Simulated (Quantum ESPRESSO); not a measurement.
SiO2 under changes of volume

One of the cells (16.791 Å³/atom); the others are scaled copies at fixed shape and fractional positions:

```
CELL_PARAMETERS angstrom
-5.10850 3.97895 2.47825
5.10850 -3.97895 2.47825
5.10850 3.97895 -2.47825
ATOMIC_POSITIONS crystal
Si 0.14340 0.89817 0.04157
Si 0.85660 0.10183 0.95843
Si 0.14340 0.60183 0.74523
Si 0.85660 0.39817 0.25477
O 0.90569 0.90569 0.00000
O 0.90569 0.40569 0.50000
O 0.03390 0.70843 0.82547
O 0.88296 0.20843 0.17453
O 0.12464 0.73590 0.23008
O 0.50582 0.89456 0.76992
O 0.12464 0.39456 0.88874
O 0.50582 0.23590 0.11126
```

- Program: Quantum ESPRESSO 7.5
- Functional: PBEsol
- Potentials or basis: GBRV 1.5 PBEsol
- Cutoff: 612 eV
- Density cutoff: 4898 eV
- k mesh: 5 × 5 × 5
- Occupations: fermi-dirac, width 0.05 eV
- Spin: no spin polarisation

```csv
volume (Å³/atom),energy over the lowest point (meV/atom),pressure (GPa),gap on the mesh (eV),largest force (eV/Å)
15.784,38.75,11.5,6.06,1.129
16.120,18.56,7.7,5.97,0.824
16.456,5.89,4.3,5.88,0.544
16.791,0.00,1.2,5.78,0.286
17.127,0.25,-1.6,5.67,0.393
17.463,?,?,?,?
17.799,16.84,-6.3,5.43,0.742
```

Q: What does the run at 17.463 Å³/atom give?

A: Energy over the lowest point 6.04 meV/atom; pressure -4.1 GPa; gap on the mesh 5.56 eV; largest force 0.575 eV/Å.

Worked out: A Birch-Murnaghan fit of order 3 (a polynomial in V^(-2/3)) to the other rows has its minimum at 16.94 Å³/atom with B0 = V·E''(V) = 141 GPa and B' = 4.1 at fixed shape and positions, which overstates the stiffness. It gives 6.03 meV/atom at 17.463 Å³/atom, against the run's 6.04, and -dE/dV = -4.0 GPa, against -4.1. A parabola through the other rows of the gap, of slope -6.21 eV per unit of ln V there, gives 5.55 eV, against the run's 5.56.

Energies are extrapolated to zero smearing.

Caveats: an odd mesh through Γ misses points on the zone boundary, where band edges often lie; forces of over 1 eV/Å show positions far from the minimum, so gaps and moduli don't describe the material at rest (some runs).

Timing: 7 timed runs behind this (PBEsol single point; inputs of 12 atoms) needed 2.6 to 2.7 min of wall time each (median 2.7 min), on 2 MPI ranks of Arm Neoverse V1. Launch command: `OMP_NUM_THREADS=1 mpirun -n 2 pw.x -nk 2 -in pw.in > pw.out`. The hosts were shared with other jobs, which can slow a run.
